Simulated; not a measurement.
CsCdCl3:

```xyz
5
Lattice="5.2000 0.0000 0.0000 0.0000 5.2000 0.0000 0.0000 0.0000 5.2000" Properties=species:S:1:pos:R:3 pbc="T T T"
Cs    0.0000    0.0000    0.0000
Cd    2.6000    2.6000    2.6000
Cl    2.6000    2.6000    0.0000
Cl    2.6000    0.0000    2.6000
Cl    0.0000    2.6000    2.6000
```

Base run:

```yaml
Program: an electronic-structure code
Functional: LDA
Potentials_or_basis: built-in PAW
Cutoff: 420 eV
Density_cutoff: 1680 eV
k_mesh: 5 × 5 × 5
Occupations: fermi-dirac, width 0.05 eV
Spin: no spin polarisation
```

Its results: band gap on the k mesh 1.68 eV, indirect (least direct gap 2.10 eV); pressure -1.9 GPa.

Task: The run is repeated on the same cell with these changes: functional from LDA to r2SCAN; cutoff from 420 eV to 500 eV; density cutoff from 1680 eV to 2000 eV. What comes out?

Result: Band gap on the k mesh 2.71 eV, indirect (least direct gap 3.14 eV); pressure 1.3 GPa.

r2SCAN gives the wider gap, since meta-GGAs in the generalised Kohn-Sham scheme recover part of the derivative discontinuity.

Caveats: odd divisions of the mesh miss points on the zone boundary, where band edges often lie, so the gap on the mesh can be too wide; spin-orbit coupling is left out, which moves the levels of the heavy elements; the PAW data sets come from PBE, with cores solved anew for the run's functional, which leaves a small shift of forces and pressure; the density of states is complete only up to the lowest level of the last band computed.

A k mesh can miss the band edges.

Not every run made on this cell is shown here.

Of two timed runs behind this (inputs of 5 atoms), the shorter needed 3.9 s of wall time and the longer 7.8 s, on 2 threads of Intel Xeon Platinum 8259CL (Skylake/Cascade Lake). Launch command: `dft run input.yaml --threads 2 --pin off --max-ram 5632MiB --backend cpu --events-out ev --progress --plain --runs-dir out`. The hosts were shared, so the times are rough. The program was a development build.
